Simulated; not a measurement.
# Is this structure of Ti2Cd stable?

Atoms and cell were relaxed at zero pressure (-1.4 % in volume from the start). The relaxed cell:

```
Ti Cd
1.0
     0.00000    2.86416    0.00000
     2.86416    0.00000    0.00000
     1.43208    1.43208   -6.75628
Ti Cd
2 1
Direct
  0.32286 0.32286 0.35429
  0.67714 0.67714 0.64571
  0.00000 0.00000 0.00000
```

Space group I4/mmm (No. 139); conventional cell a = 2.864 Å, b = 2.864 Å, c = 13.513 Å, α = 90.00°, β = 90.00°, γ = 90.00°.

Computed with plane-wave PAW DFT: PBE, 420 eV cutoff, 9×9×9 Γ-centred mesh, fermi-dirac occupations of width 0.100 eV. Spin: none; no U, no spin-orbit coupling.

Task: What is its formation energy?

Result: -0.074 eV an atom at 0 K against the elements' lowest computed crystals and the free molecules of gases, with no empirical correction.

Task: Does it lie on the convex hull?

Result: Among the phases that we computed and relaxed alike, the lowest mixture with other formulas is 33 % Ti + 67 % TiCd (shares of atoms). The cell lies 34 meV an atom below it, so this formula doesn't split. No lower structure of the same formula is in the table beyond the error of 20 meV, so it is stable at this level.

The start was: a database entry at a slightly scaled volume.

Caveats: differences under 20 meV an atom lie within the error of meshes and cutoff; no moments were allowed, so a magnetic state may lie lower; the relaxation keeps the start's symmetry, so a distorted cell may lie lower.

Run time: the run behind this (3 atoms in its input) needed 17 s (wall time) on 2 threads of Intel Xeon 6975P-C (Granite Rapids). Launch command: `dft run input.yaml --threads 2 --pin off --max-ram 3584MiB --backend cpu --events-out ev --progress --plain --runs-dir out`. The host was shared, so the time is rough. The program was a development build.
